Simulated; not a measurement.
# TaS$_{2}$, one cell by several methods

```
Ta S
1.0
     3.31400    0.00000    0.00000
    -1.65700    2.87001    0.00000
     0.00000    0.00000   12.09700
Ta S
2 4
Direct
  0.00000 0.00000 0.25000
  0.00000 0.00000 0.75000
  0.33333 0.66667 0.12120
  0.66667 0.33333 0.62120
  0.33333 0.66667 0.37880
  0.66667 0.33333 0.87880
```

Atom numbers follow the list: Ta1, Ta2, S3, S4, S5, S6.

The cell is COD entry 9007815, as deposited and not checked against the literature; nothing was relaxed.

Spin–orbit coupling is left out, though it moves levels of the heavy atoms by tenths of an eV or more.

Levels of theory: DFT, PBEsol, PAW with the program's default frozen-core files, scalar-relativistic; DFT, PBEsol, all-electron PAW with datasets made for the crystal, scalar-relativistic; DFT, PBEsol, all-electron LAPW, scalar-relativistic.

For PAW: a Γ-centred 7×7×2 k mesh, Fermi–Dirac smearing of 0.01 eV, cutoff 420 eV, no spin polarisation; the PAW files were made with PBE, and the program remakes their frozen cores for this functional; the mesh is coarse along some axis. The crystal-made all-electron datasets (AE datasets) take a cutoff of 420 eV at this cell. LAPW targets a basis error of 0.5 meV/atom. The runs share mesh, smearing and spin set-up. Plane-wave (PAW) pressures include the program's estimate of the Pulay term.

Stress and pressure are positive in compression.

Levels count from the Fermi level.

```tsv
quantity	PAW	AE datasets	LAPW
pressure (GPa)	-1.50	-1.47	-1.47
stress xx (GPa)	-1.85	-1.82	-1.82
stress zz (GPa)	-0.78	-0.77	-0.77
force on S3, z (eV/Å)	0.129	0.128	0.129
highest filled level at H (eV)	-1.773	-1.777	-1.777
lowest empty level at H (eV)	0.763	0.763	0.763
highest filled level at M (eV)	-0.096	-0.097	-0.097
lowest empty level at M (eV)	3.702	3.703	3.702
highest filled level at L (eV)	-0.172	-0.173	-0.173
lowest empty level at L (eV)	3.729	3.729	3.729
```

PAW's pressure differs from the LAPW value by -0.02 GPa.

Timing: 3 timed runs behind this (inputs of 6 atoms) needed 30 to 98 s of wall time each, on 2 threads of Arm Neoverse V2. Launch command: `dft run input.yaml --threads 2 --pin off --max-ram 8192MiB --backend cpu --events-out ev --progress --plain --runs-dir out`. The hosts were shared, and the program was a development build.
